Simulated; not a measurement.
# In2Au: further runs on the relaxed cell

One table from this session's results is given with a row withheld; the runs are named, their logs left out.

Method: DFT PBE, scalar-relativistic, plane waves, PAW.

2 further runs of the same task are left out: 2 set aside as unsound or not needed.

### The structure to begin with

The structure is cubic, space group Fm-3m (No. 225). The conventional cell has a = 6.695 Å, b = 6.695 Å, c = 6.695 Å, α = 90.00°, β = 90.00°, γ = 90.00°. Around In (site symmetry -43m) lie 4 Au at 2.90 Å. Au (site symmetry m-3m) has 8 In at 2.90 Å as nearest neighbours.

As a file:

```cif
data_structure
_symmetry_space_group_name_H-M 'Fm-3m'
_symmetry_Int_Tables_number 225
_cell_length_a 6.6947
_cell_length_b 6.6947
_cell_length_c 6.6947
_cell_angle_alpha 90.000
_cell_angle_beta 90.000
_cell_angle_gamma 90.000
_cell_volume 300.05
loop_
_atom_site_label
_atom_site_type_symbol
_atom_site_symmetry_multiplicity
_atom_site_Wyckoff_symbol
_atom_site_fract_x
_atom_site_fract_y
_atom_site_fract_z
_atom_site_occupancy
In1 In 8 c 0.25000 0.75000 0.75000 1
Au1 Au 4 a 0.00000 0.00000 0.00000 1
```

It is the result of an earlier relaxation at this level (volume 25.00 Å³/atom; gap on the mesh: none (metal)).

Set-up of the first run:

input.yaml reads:

```yaml
crystal:
  lattice:
    - [0.0, 3.3473514929, 3.3473514929]
    - [3.3473514929, 0.0, 3.3473514929]
    - [3.3473514929, 3.3473514929, 0.0]
  atoms:
    - { symbol: In, position: [0.25, 0.25, 0.25] }
    - { symbol: In, position: [0.75, 0.75, 0.75] }
    - { symbol: Au, position: [0.0, 0.0, 0.0] }
basis:
  ecutwfc: 420
kpoints:
  mp_grid: { grid: [12, 12, 12] }
  band_path:
    path:
      - [[0.0, 0.0, 0.0], [0.5, 0.0, 0.5], [0.625, 0.25, 0.625]]
      - [[0.375, 0.375, 0.75], [0.0, 0.0, 0.0], [0.5, 0.5, 0.5], [0.5, 0.25, 0.75], [0.5, 0.0, 0.5]]
    npoints: 14
hamiltonian:
  xc: pbe
scf:
  occupations: { method: gaussian, width: 0.1 }
  n_extra_bands: 7
output:
  forces: true
  stress: true
  eigenvalues: true
  populations: true
  dos: { projected: true, de: 0.02, nscf_kmesh: { grid: [18, 18, 18] } }
  bader: true
  write_density: true
  write_potential: true
  elf: true
  volumetric_format: npy
```

Launch:

```console
dft run input.yaml --threads 1 --pin off --max-ram 2560MiB --backend cpu --events-out ev --progress --plain --runs-dir out
```

Among the steps run: Bands, states and charges; The cell as listed, for comparison; Volume × 0.97; The cell scaled to 1.03 of its volume; The cell scaled to 0.94 of its volume; Point at V/V0 = 1.06; Point at V/V0 = 0.91; Volume × 1.10; The cell scaled to 0.88 of its volume.

One of the session's tables, all rows but one given; the rest of the session is left out.

It belongs to the step «Energy against volume». 

```
volume (Å³/atom)  energy above the lowest point (meV/atom)  pressure (GPa)
          22.004                                      77.1            9.53
          22.754                                      40.4            6.31
          23.504                                      17.2            3.77
          24.254                                       4.3            1.76
          25.004                                       0.0            0.02
          25.754                                       3.4           -1.45
          26.504                                         ?               ?
          27.505                                      33.6           -3.87
```

**Question.** Estimate the row for volume (Å³/atom) = 26.504.

Worked estimate for «energy above the lowest point (meV/atom)». A straight line through the neighbours (25.754, 3.4) and (27.505, 33.6) gives 3.4 + (33.6 − 3.4) × (26.504 − 25.754) / (27.505 − 25.754) = 16.3; a parabola fitted to 3 rows on both sides gives 12.5.

The run gave: energy above the lowest point (meV/atom): 13.0; pressure (GPa): -2.65. In «energy above the lowest point (meV/atom)» the line misses by +3.3 and the parabola by -0.5.

Wall-clock times with 3 atoms in the input, where recorded: PBE single point (9 runs), 5.5 to 37 s each on one thread of Arm Neoverse V2; PBE cell relaxation, 19 s on one thread of Arm Neoverse V1. Each time covers all that its run computed. The hosts were shared with other jobs. The program was a development build.
